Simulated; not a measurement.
Debugging a displacement scan with seeded SCF runs of LuBi, space group Fm-3m (the Python package of the program (0.2.0)).

`lubi.py`:
```python
"""Move one atom of LuBi step by step, each SCF seeded by the last."""

import dft as az
from ase import Atoms
import numpy as np

atoms = Atoms(
    ["Lu", "Bi"],
    positions=[
        (0.5, 0.5, 0.5),
        (0.0, 0.0, 0.0),
    ],
    cell=[
        (0.0, 3.101967, 3.101967),
        (3.101967, 0.0, 3.101967),
        (3.101967, 3.101967, 0.0),
    ],
    pbc=True,
)
structure = az.Crystal.from_ase(atoms)

start = np.array(structure.resolved().sites[1].position)
previous, rows = None, []
for step in range(4):
    target = start + step * 0.005 * np.eye(3)[1]
    setup = structure.move(1, to=target).calculation().scf(max_iterations=80)
    setup = setup.functional("lda")
    setup = setup.pseudopotentials("paw")
    setup = setup.basis(550)
    setup = setup.kpoints(mesh=(6, 6, 6))
    setup = setup.occupations("cold")
    setup = setup.forces()
    session = setup.session()
    if previous is not None:
        session.seed_next_step(previous)
    previous = session.plan(retain="density").execute()
    data = previous.report
    rows.append((step, data["lagrangian_ev"], float(np.linalg.norm(data["forces_ev_ang"][1])), data["n_iterations"], data["n_symmetry_ops"]))
rows = [(row[0], 1000 * (row[1] - rows[0][1]), *row[2:]) for row in rows]
for row in rows:
    print("; ".join(f"{name} = {round(v, 4) if isinstance(v, float) else v}" for name, v in zip(["step", "dE meV", "force on it eV/A", "iterations", "operations"], row)))
```

Output of `python lubi.py`:
```text
step = 0; dE meV = 0.0; force on it eV/A = 2967.9638; iterations = 17; operations = 6
step = 1; dE meV = 55225.814; force on it eV/A = 3235.9191; iterations = 12; operations = 2
step = 2; dE meV = 114740.7254; force on it eV/A = 3524.4412; iterations = 12; operations = 2
step = 3; dE meV = 178747.5767; force on it eV/A = 3833.712; iterations = 12; operations = 2
```

The script ran to its end, but the result can't be trusted. Why?

The fault: fractional coordinates are given to ASE as Cartesian positions. The cap on steps that the faulty run carried goes too. The change:

```diff
--- before
+++ after
@@ -8,3 +8,3 @@
     ["Lu", "Bi"],
-    positions=[
+    scaled_positions=[
         (0.5, 0.5, 0.5),
@@ -25,3 +25,3 @@
     target = start + step * 0.005 * np.eye(3)[1]
-    setup = structure.move(1, to=target).calculation().scf(max_iterations=80)
+    setup = structure.move(1, to=target).calculation()
     setup = setup.functional("lda")
```

With that change:

Output of `python lubi.py`:
```text
step = 0; dE meV = 0.0; force on it eV/A = 0.0; iterations = 6; operations = 48
step = 1; dE meV = 0.8914; force on it eV/A = 0.0813; iterations = 6; operations = 4
step = 2; dE meV = 3.5692; force on it eV/A = 0.163; iterations = 5; operations = 4
step = 3; dE meV = 8.0519; force on it eV/A = 0.2461; iterations = 6; operations = 4
```

For a metal this k-point mesh is coarse: on a finer one energies can move by several to tens of meV an atom and pressures by half a GPa or more, differences at one mesh by less. Spin-orbit coupling, which matters for elements this heavy, is left out. This cell is a computed structure, which may not be the phase found in nature. The first step keeps the crystal's symmetry; the moved atom lowers it. Finished in 16 s on 1 thread of Intel(R) Xeon(R) Platinum 8559C (Emerald Rapids) (shared host), peak memory 0.51 GiB.

(Lines on the test bed's own set-up are left out of the output.)
